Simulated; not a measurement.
## What DFT gives for YbBrO

```
Br Yb O
1.0
     3.79279    0.00000    0.00000
     0.00000    3.79279    0.00000
     0.00000    0.00000    8.32677
Br Yb O
2 2 2
Direct
  0.00000 0.50000 0.67000
  0.50000 0.00000 0.33000
  0.00000 0.50000 0.13300
  0.50000 0.00000 0.86700
  0.00000 0.00000 0.00000
  0.50000 0.50000 0.00000
```

The numbers come from plane-wave PAW DFT: r2SCAN, no spin polarisation, 500 eV, 6×6×3 Γ-centred k points, fermi-dirac occupations (width 0.1 eV). Nothing was relaxed.

- Charges: Bader charges in e: Yb +2.01, Br -0.72, O -1.29. In the mean Yb gives up most and O takes most.
- Contacts: Yb–O at 2.20 Å: least valence density 0.51 e/Å³ and ELF 0.16 there. Br–Yb at 3.14 Å: least valence density 0.13 e/Å³ and ELF 0.06 there. Br–O at 3.34 Å: least valence density 0.09 e/Å³ and ELF 0.06 there. Both are smooth PAW fields, read partly inside the augmentation spheres.
- Forces: The largest is on Yb3 (and as large on other atoms): 0.41 eV/Å, components (0.00, 0.00, 0.41). It makes 120° with the line to a nearest neighbour, O5 at 2.20 Å.
- Electronic structure: It is a metal, with about 14 states/eV a cell as the mean within 0.25 eV of the Fermi level, mostly Yb f (71 %) and O p (17 %).

Origin: a database entry at a rescaled volume. Caveats: no spin polarisation, so a magnetic state may lie lower; f levels without a U or exact exchange are poorly placed.

The run behind this (6 atoms in its input) needed 2.1 min (wall time) on one thread (processor not recorded). The program was a development build.
